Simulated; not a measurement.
Crystal: SiRu.

```
Ru Si
1.0
     2.91612    0.00000    0.00000
     0.00000    2.91612    0.00000
     0.00000    0.00000    2.91612
Ru Si
1 1
Cartesian
  0.0000 0.0000 0.0000
  1.4581 1.4581 1.4581
```

The cell comes from a database or a generator and needn't be the stable form of this composition.

```yaml
Program: an electronic-structure code
Task: relaxation of cell and atoms
Functional: HSEsol
Potentials_or_basis: built-in PAW
Cutoff: "420 eV (not typed: the program's choice for these potentials)"
k_mesh: 5 × 5 × 5
Occupations: fermi-dirac, width 0.05 eV
Spin: no spin polarisation
```

At the start: volume 12.40 Å³/atom.

**Question.** How do energy, volume and symmetry change on relaxing?

**Answer.** It ends after 5 steps and the volume is 12.03 Å³/atom (-3.0 %); space group Pm-3m (No. 221, to 0.05 Å).

Step by step:
```csv
step,energy change (eV),largest force (eV/Å),volume (Å³)
1,0.0000,0.0000,24.80
2,-0.0203,0.0000,23.87
3,-0.0215,0.0000,24.06
4,-0.0216,0.0000,24.05
5,-0.0213,0.0000,24.05
```

Final structure:
```
CELL_PARAMETERS angstrom
2.88652 0.00000 0.00000
0.00000 2.88652 0.00000
0.00000 0.00000 2.88652
ATOMIC_POSITIONS crystal
Ru 0.00000 0.00000 0.00000
Si 0.50000 0.50000 0.50000
```

Caveat: the k mesh is coarse (spacing up to 0.43 Å⁻¹), so the values aren't converged, least of all with exact exchange; the plane-wave basis is chosen anew once the cell has moved, so the energies of steps on either side of that aren't comparable; the PAW data sets come from PBE, with cores solved anew for the run's functional, which leaves a small shift of forces and pressure.

Time and hardware: the HSEsol cell relaxation behind this (2 atoms in its input) took 38 s (wall time) on one NVIDIA H100 GPU, with 2 threads of AMD EPYC 7R13 (Zen 3). The host was shared with other jobs. The program was a development build.
